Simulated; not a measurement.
One structure, 3 elements: MnNi, MnPd, MnPt

Plane-wave DFT with scalar-relativistic PAW potentials, cutoff 500 eV, Γ-centred meshes chosen by cell and gap, Gaussian smearing with energies taken to zero width. Every cell was relaxed (cell and atoms) in a run of its own, within the symmetry of its start. Functional: r2SCAN.

All members share space group Pm-3m and the same sites; only the element on one set of sites changes (Ni, Pd, Pt). Members needn't be the stable form of their composition. Energies over the elements, where given, are against the elements' standard states in the same functional (H₂, N₂, O₂ and halogens uncorrected, Hg as a solid). The first member:

Space group Pm-3m (No. 221). a = 2.920 Å, b = 2.920 Å, c = 2.920 Å, α = 90.00°, β = 90.00°, γ = 90.00°
| atom | site | symmetry | x | y | z |
| --- | --- | --- | --- | --- | --- |
| Mn | 1a | m-3m | 0.0000 | 0.0000 | 0.0000 |
| Ni | 1b | m-3m | 0.5000 | 0.5000 | 0.5000 |

```csv
compound,V (Å³/atom),a (Å),energy over elements (eV/atom),largest moment (μB)
MnNi,12.44,2.920,-0.347,3.77
MnPt,15.08,3.113,-0.697,4.11
```

Predict the member with Pd.

V (Å³/atom) 15.05, a (Å) 3.110, energy over elements (eV/atom) -0.519, largest moment (μB) 4.16. Interpolating linearly in period between Ni and Pt would give 13.76 Å³/atom (8.6 % too small), with -0.522 eV/atom over the elements. Over the whole series the volume grows at each step down the group; all are metallic on the mesh; binding against the elements strengthens. Pt is hardly larger than Pd here (15.08 against 15.05 Å³/atom), as one expects from the lanthanide contraction and relativistic shrinking of 6s.

The state reached may not be the lowest one. Spin-orbit coupling is left out, which matters for the bands of heavy elements. Only parallel moments were tried here. Magnetic cells started from one order each; another order can shift an energy by tens of meV per atom.

Time and hardware: 7 timed runs behind this needed 7.5 s to 11 min of wall time each (median 71 s), on 1 to 8 threads (processor not recorded). Launch command of the longest: `dft run input.yaml --threads 1 --pin off --max-ram 2560MiB --backend cpu --events-out ev --progress --plain --runs-dir out`. The program was a development build.
